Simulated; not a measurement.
A plane-wave DFT run (scalar-relativistic PAW potentials unless the input names others): input and command.

```yaml
crystal:
  lattice:
    - [4.1767104528, 0.0, -0.0061487627]
    - [0.0, 4.1747601252, 0.0]
    - [-1.465705731, 0.0, 5.8303847546]
  atoms:
    - { symbol: Rb, position: [0.1738010961, 0.25, 0.2878220842], spin: 2.0 }
    - { symbol: Rb, position: [0.8261989039, 0.75, 0.7121779158] }
    - { symbol: H, position: [0.4720501784, 0.25, 0.9172475353] }
    - { symbol: H, position: [0.5279498216, 0.75, 0.0827524647] }
    - { symbol: O, position: [0.3224796755, 0.25, 0.7656228186] }
    - { symbol: O, position: [0.6775203245, 0.75, 0.2343771814] }
basis:
  ecutwfc: 420
kpoints:
  mp_grid: { grid: [6, 6, 4] }
hamiltonian:
  xc: pbe
  dispersion: d3bj
scf:
  occupations: { method: gaussian, width: 0.02 }
  max_iter: 60
output:
  forces: true
  eigenvalues: true
  stress: true
```

```bash
dft run input.yaml --threads 2 --pin off --max-ram 5120MiB --backend cpu --events-out ev --progress --plain --runs-dir out
```

Q: What is wrong with this input?

A: The program refuses it, because of a moment without spin polarisation (crystal.atoms[0].spin: not typed → 2.0). Without that key it is accepted.

Abridged log:
```
Error: inconsistent input (magnetization.spin_polarized): false but per-atom `spin:`, `per_species`, `initial_magnetization`, `magnetic_field`, or `spin_locking` is set
```